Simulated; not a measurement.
# ZrBr (R-3m): reference runs

Aim: a first look at ZrBr with PBE, on the cell as given and on a disturbed one.

Program: an electronic-structure code. These are calculated values, not measurements. Logs are shortened: lines on timing, memory, paths and dates and some standing lists are left out, and cuts for length are marked.

**1. The structure**

It takes space group R-3m (No. 166, trigonal). The conventional cell has a = 3.503 Å, b = 3.503 Å, c = 28.071 Å, α = 90.00°, β = 90.00°, γ = 120.00°. Zr (site symmetry 3m) has 3 Br at 2.74 Å and 3 Zr at 3.13 Å as nearest neighbours. Br (site symmetry 3m) is surrounded by 3 Zr at 2.74 Å.

**2. Single point, PBE**

The input, input.yaml:

```yaml
crystal:
  lattice:
    - [1.75155, 1.011257864, 9.357]
    - [-1.75155, 1.011257864, 9.357]
    - [0.0, -2.022515728, 9.357]
  atoms:
    - { symbol: Zr, position: [0.7908, 0.7908, 0.7908] }
    - { symbol: Zr, position: [0.2092, 0.2092, 0.2092] }
    - { symbol: Br, position: [0.6083, 0.6083, 0.6083] }
    - { symbol: Br, position: [0.3917, 0.3917, 0.3917] }
hamiltonian:
  xc: pbe
  pseudopotentials: { kind: paw }
kpoints:
  mp_grid: { grid: [9, 9, 9] }
scf:
  occupations: { method: fermi_dirac, width: 0.05 }
output:
  forces: true
  stress: true
  eigenvalues: true
  write_density: true
  write_potential: true
  elf: true
  volumetric_format: npy
```

Potentials or basis: built-in PAW.

Started as:

```
$ dft run input.yaml --threads 2 --pin off --max-ram 5120MiB --backend cpu --events-out ev --progress --plain --runs-dir out
```

The program printed:

```text
Warning: RAYON_NUM_THREADS=2 ignored (pool sized by the plan → 2); use --threads N
basis.fft_grid_basis auto: the FFT boxes are laid along the combinations [[1, -1, 0], [0, 1, 0], [0, -1, 1]] of the cell's own vectors, 3.503, 9.573 and 3.503 Å long. The dense box has 24×64×24 points. Along the cell's own vectors, as sized, it would have 64×64×64, 7.11 times as many. Of the 12 symmetry operations that the crystal satisfies within crystal.symmetry.tolerance (time reversal apart; of a slab, those that keep its plane) the dense box along the cell's own vectors carries 12, and the one as laid loses 8 of those. basis.fft_grid_basis: typed keeps the cell's own vectors: state it where this run's energies or levels are differenced outside the engine with another run's, or held beside a run that keeps those vectors. Those combinations have planes normal to reciprocal vector 3, as the cell's own vectors have. Each planar average written beside output.write_density, output.write_potential has a row for each plane of the box: 24. The volumetric files lie along those combinations, not along the cell's own vectors: a cube or XSF file states them, and fields.json those of NumPy files.
Engine: dft, aarch64-unknown-linux-gnu
Pseudopotentials: kind: paw
Pseudopotential: Zr, paw, valence charge 12, recommended cutoff 420 eV (normal), Zr.paw
Pseudopotential: Br, paw, valence charge 7, recommended cutoff 420 eV (normal), Br.paw
Functional definition: PBE
  parameter kappa = 0.804
  parameter beta = 0.06672455060314922
  exchange = pbe_x(kappa = kappa, mu = beta*pi^2/3)
  correlation = pbe_c(beta = beta)
Crystal: 4 atoms, lattice volume = 99.443 Å³
Basis set: ecut = 420 eV, 1927 PW (Γ), FFT grids on a1−a2, a2, −a2+a3, exchange–correlation on 48×128×48 points (8 copies of the dense FFT grid, shifted against one another)
Bands: 23, of which v1, the nominal top of the filled ones, is band 19 counted from 1 (18 counted from 0)
Symmetry: 12 space group operations
Space group: R-3m (ITA 166), of the structure as read, at distance tolerance 4.6e-5 Å
k-points: 85 of 729
Non-local potential: Zr, projectors of the file, l = 0: 3, l = 1: 2, l = 2: 2, l = 3: 2
Non-local potential: Br, projectors of the file, l = 0: 2, l = 1: 2, l = 2: 2
PAW form: soft (Blöchl's): semilocal exchange-correlation on the pseudo side does not see the compensation charge
PAW one-centre angular grid: Zr, 590 points (default); XC on 64 Gauss nodes
PAW one-centre angular grid: Br, 110 points (default); XC on 64 Gauss nodes
Initial density: superposition of atomic densities (neutral atoms: chi_scale 0, normalization atom), corrected by the library's trained network
Initial wavefunctions: pseudopotential atomic-orbital guess
Functional: x = pbe(κ = 0.804, μ = 0.2195149727645171), c = pbe(β = 0.06672455060314922)
SCF iter   1: F=—  HF=-13938.020741 eV  |F-HF|=—  |Δ(HF+E_count)|=         —  Δρ=3.18e-3  dr2=3.76e-3  ethr=1.77e-3  ⟨swp⟩=6.1  Hψ=9684  notcnv=0
preconditioner: auto → LDOS  [metal: Δε(μ)=0.098 eV  Ē_g=7.652 eV  σ=0.050 eV  W_gap=0.44  n_scr=24 (ndim 8)  ℏωp=17.5 eV  f_vac=0.021  D(μ)=1.08/eV (n_scr^D=4)  β→1.0]
SCF iter   2: F=—  HF=-13938.026264 eV  |F-HF|=—  |Δ(HF+E_count)|=   5.52e-3  Δρ=5.61e-4  dr2=8.82e-4  ethr=9.89e-6  ⟨swp⟩=2.2  Hψ=4600  notcnv=0
SCF iter   3: F=—  HF=-13938.026465 eV  |F-HF|=—  |Δ(HF+E_count)|=   2.01e-4  Δρ=5.36e-4  dr2=1.87e-3  ethr=2.32e-6  ⟨swp⟩=2.5  Hψ=3157  notcnv=0
SCF iter   4: F=—  HF=-13938.026133 eV  |F-HF|=—  |Δ(HF+E_count)|=   3.32e-4  Δρ=7.56e-5  dr2=5.26e-6  ethr=2.32e-6  ⟨swp⟩=2.0  Hψ=2724  notcnv=0
SCF iter   5: F=—  HF=-13938.026128 eV  |F-HF|=—  |Δ(HF+E_count)|=   4.74e-6  Δρ=2.09e-5  dr2=4.47e-7  ethr=1.38e-8  ⟨swp⟩=2.1  Hψ=2919  notcnv=0
SCF iter   6: F=-13938.026128 eV  HF=-13938.026128 eV  |F-HF|=2.72e-8  |Δ(HF+E_count)|=   1.28e-7  Δρ=5.96e-6  dr2=1.72e-8  ethr=2.63e-10  ⟨swp⟩=11.6  Hψ=15781  notcnv=0
SCF 1 converged in 6 iterations: F = -13938.026128 eV  dr2 = 1.72e-8
SCF converged after 6 iterations
Free energy (F): -13938.026128 eV
Harris-Foulkes:  -13938.026128 eV  (|F-HF|=2.72e-8)
Internal energy: -13938.017337 eV  (E = F + TS)
E sigma→0 (E₀):  -13938.021733 eV
Entropy (-TS):   -0.008791 eV (-2.198 meV/atom)
Fermi energy:    10.393151 eV
--- Per-component energies (eV) ---
  E_band       = -274.165006
  E_kinetic    = 933.057340
  E_local      = -2467.991916  (includes V_loc(G=0)·N_el)
  E_nonlocal   = 300.406355
  E_hartree    = 866.965881
  E_xc         = -852.890662
  E_vxc        = -589.844737  (∫ρ·V_xc dr)
  E_paw        = -10401.241630  (= ΣΔE_a)
  E_vpaw       = -183.724893  (= ΣTr[D̂ρ^β])
  E_aug_tail   = 0.000048  (compensation charges beyond the density's cutoff)
  E_ewald      = -2316.322753
  E_smearing   = -0.008791  (= −TS)
  E_closure    = 0.000000  (closes the sum)
  Σ components = -13938.026128   (vs F -13938.026128, Δ=0.00e0)
--- Forces (eV/Å), atoms counted from 1 ---
  atom   1  Zr    -0.00000000     0.00000000     0.59393122
  atom   2  Zr     0.00000000    -0.00000000    -0.59393122
  atom   3  Br    -0.00000000    -0.00000000     0.28570997
  atom   4  Br     0.00000000     0.00000000    -0.28570997
  max |Σ_I F_I| component: 5.55e-17 eV/Å
--- Stress (GPa, compression-positive) ---
        2.160976      -0.000000       0.000000
       -0.000000       2.160976       0.000000
        0.000000       0.000000       2.644611
  P = ⅓ Tr σ = 2.3222 GPa (23.222 kbar)
--- Band table (eV; the first three rows and the last of 85) ---
  k-point 0: bands = ["-39.1534", "-39.0673", "-17.4883", "-17.0275", "-16.9995", "-16.9995", "-16.8931", "-16.8931", "-7.0933", "-6.8821", "3.4708", "4.7557", "6.6275", "6.6275", "6.7921", "6.7921", "7.7755", "8.9803", "10.6685", "10.6685", "10.9977", "11.2916", "11.2916"]
  k-point 1: bands = ["-39.1475", "-39.0660", "-17.4713", "-17.1027", "-17.0129", "-16.9686", "-16.9306", "-16.8980", "-7.0184", "-6.8222", "3.6340", "4.8463", "6.1021", "6.1751", "6.5315", "6.7126", "8.0357", "8.9175", "10.3248", "10.7090", "11.0924", "11.4172", "11.4452"]
  k-point 2: bands = ["-39.1317", "-39.0632", "-17.4310", "-17.2188", "-17.0457", "-17.0305", "-16.9540", "-16.9117", "-6.8212", "-6.6650", "4.0306", "4.9570", "5.0808", "5.1488", "6.3111", "6.4865", "8.3020", "8.8303", "9.7592", "10.9275", "10.9428", "11.7756", "11.8868"]
  k-point 84: bands = ["-39.1475", "-39.0660", "-17.4712", "-17.1028", "-17.0129", "-16.9687", "-16.9306", "-16.8980", "-6.9982", "-6.8436", "3.8717", "4.4431", "6.1329", "6.2326", "6.6129", "6.6257", "8.4539", "8.6522", "10.2965", "10.6985", "11.1613", "11.2092", "11.4976"]
```

Wall time 7.4 s (2 threads of Arm Neoverse V1, shared host); peak memory 0.46 GiB.

What came out:

- Free energy: -13938.0261 eV
- Pressure: 2.3 GPa
- Largest force: 0.594 eV/Å
- Band gap on the k mesh: none (metal or under the smearing width)

Forces on the atoms (eV/Å):
```
Zr   0.000  0.000  0.594
Zr   0.000  0.000 -0.594
Br   0.000  0.000  0.286
Br   0.000  0.000 -0.286
```

Levels at points of the mesh, in eV from the Fermi level:
| k point | band 16 | band 17 | band 18 | band 19 | band 20 | band 21 | band 22 | band 23 |
| --- | --- | --- | --- | --- | --- | --- | --- | --- |
| (0.00, 0.00, 0.00) | -3.60 | -2.62 | -1.41 | 0.28 | 0.28 | 0.60 | 0.90 | 0.90 |

**3. Single point, PBE (atoms moved at random, drawn with an rms of 0.05 Å)**

The input, input.yaml:

```yaml
crystal:
  lattice:
    - [1.75155, 1.011257864, 9.357]
    - [-1.75155, 1.011257864, 9.357]
    - [0.0, -2.022515728, 9.357]
  atoms:
    - { symbol: Zr, position: [0.800307, 0.785318, 0.788202] }
    - { symbol: Zr, position: [0.203053, 0.201631, 0.217165] }
    - { symbol: Br, position: [0.620808, 0.60529, 0.596116] }
    - { symbol: Br, position: [0.386691, 0.398049, 0.392616] }
hamiltonian:
  xc: pbe
  pseudopotentials: { kind: paw }
kpoints:
  mp_grid: { grid: [9, 9, 9] }
scf:
  occupations: { method: fermi_dirac, width: 0.05 }
output:
  forces: true
  stress: true
  eigenvalues: true
```

Potentials or basis: built-in PAW.

Started as:

```
$ dft run input.yaml --threads 2 --pin off --max-ram 5120MiB --backend cpu --events-out ev --progress --plain --runs-dir out
```

It took 36 s on 2 threads of Arm Neoverse V1, shared host; peak memory 0.86 GiB.

The run converged. Its results:

| Quantity | Value |
| --- | --- |
| Free energy | -13938.0204 eV |
| Pressure | 3.0 GPa |
| Largest force | 0.443 eV/Å |
| Band gap on the k mesh | none (metal or under the smearing width) |

Forces on the atoms (eV/Å):
```
Zr  -0.228 -0.134  0.230
Zr   0.142  0.300  0.033
Br  -0.094 -0.211  0.139
Br   0.179  0.045 -0.403
```

Stress tensor (GPa, compression positive):
```
 2.63  0.25 -0.60
 0.25  2.31 -0.42
-0.60 -0.42  4.11
```

Levels at points of the mesh, in eV from the Fermi level:
```
           k point  band 15  band 16  band 17  band 18  band 19  band 20  band 21  band 22  band 23
(0.00, 0.00, 0.00)    -3.58    -3.53    -2.63    -1.54     0.13     0.21     0.62     0.74     0.87
```
